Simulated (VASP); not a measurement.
**BeH2O2 (Behoite): electric field gradients with PBE**

Crystal: BeH2O2 (Behoite).

```
CELL_PARAMETERS angstrom
4.53280 0.00000 0.00000
0.00000 4.62520 0.00000
0.00000 0.00000 7.03790
ATOMIC_POSITIONS crystal
Be 0.03040 0.70730 0.62590
Be 0.46960 0.29270 0.12590
Be 0.53040 0.79270 0.37410
Be 0.96960 0.20730 0.87410
H 0.26860 0.09580 0.55770
H 0.23140 0.90420 0.05770
H 0.76860 0.40420 0.44230
H 0.73140 0.59580 0.94230
H 0.35310 0.43720 0.77900
H 0.14690 0.56280 0.27900
H 0.85310 0.06280 0.22100
H 0.64690 0.93720 0.72100
O 0.19150 0.10590 0.04260
O 0.30850 0.89410 0.54260
O 0.69150 0.39410 0.95740
O 0.80850 0.60590 0.45740
O 0.15710 0.42180 0.73160
O 0.34290 0.57820 0.23160
O 0.65710 0.07820 0.26840
O 0.84290 0.92180 0.76840
```

- Program: VASP 6.6.1
- Task: electric field gradients
- Functional: PBE
- Potentials or basis: VASP PAW PBE potentials, release 64 (Be, H, O)
- Cutoff: 520 eV
- k mesh: 5 × 5 × 3
- Occupations: fermi-dirac, width 0.02 eV
- Spin: no spin polarisation
- Dipole correction: no
- Further INCAR settings: LREAL = Auto; ALGO = Fast; EDIFF = 1e-08; NBANDS = 48

The pressure is 6.1 GPa. The largest force is 1.485 eV/Å. The band gap on the k mesh is 5.49 eV, direct.

Forces on the atoms (eV/Å):
```
Be   0.080  0.026  0.047
Be  -0.080 -0.026  0.047
Be   0.080 -0.026 -0.047
Be  -0.080  0.026 -0.047
H   -0.215  1.148  0.174
H    0.215 -1.148  0.174
H   -0.215 -1.148 -0.174
H    0.215  1.148 -0.174
H    1.379  0.117  0.539
H   -1.379 -0.117  0.539
H    1.379 -0.117 -0.539
H   -1.379  0.117 -0.539
O   -0.189  0.963  0.030
O    0.189 -0.963  0.030
O   -0.189 -0.963 -0.030
O    0.189  0.963 -0.030
O   -1.211 -0.229 -0.542
O    1.211  0.229 -0.542
O   -1.211  0.229  0.542
O    1.211 -0.229  0.542
```

Stress tensor (GPa, compression positive):
```
7.89 0.00 0.00
0.00 7.24 0.00
0.00 0.00 3.10
```

Levels at points of the mesh, in eV from the valence-band top:
```tsv
k point	band 29	band 30	band 31	band 32	band 33	band 34	band 35	band 36
(0.00, 0.00, 0.00)	-0.33	-0.12	-0.07	0.00	5.49	8.50	8.73	9.04
```

Electric field gradients, principal values (V/Å²):
```tsv
atom	Vxx	Vyy	Vzz
1 Be	-0.413	-0.654	1.067
2 Be	-0.413	-0.654	1.067
3 Be	-0.413	-0.654	1.067
4 Be	-0.413	-0.654	1.067
5 H	-21.132	-23.331	44.463
6 H	-21.132	-23.331	44.463
7 H	-21.132	-23.331	44.463
8 H	-21.132	-23.331	44.463
9 H	-21.870	-23.865	45.735
10 H	-21.870	-23.865	45.735
11 H	-21.870	-23.865	45.735
12 H	-21.870	-23.865	45.735
13 O	-26.971	-79.907	106.877
14 O	-26.971	-79.907	106.877
15 O	-26.971	-79.907	106.877
16 O	-26.971	-79.907	106.877
17 O	-26.482	-77.665	104.147
18 O	-26.482	-77.665	104.147
19 O	-26.482	-77.665	104.147
20 O	-26.482	-77.665	104.147
```

Run time: 5.2 min on 1 thread of Intel(R) Xeon(R) Platinum 8259CL CPU @ 2.50GHz (Skylake/Cascade Lake), with other jobs on the host, peak memory 0.29 GiB.

Caveat: an odd mesh through Γ misses points on the zone boundary, where band edges often lie; forces of over 1 eV/Å show positions far from the minimum, so gaps and moduli don't describe the material at rest.
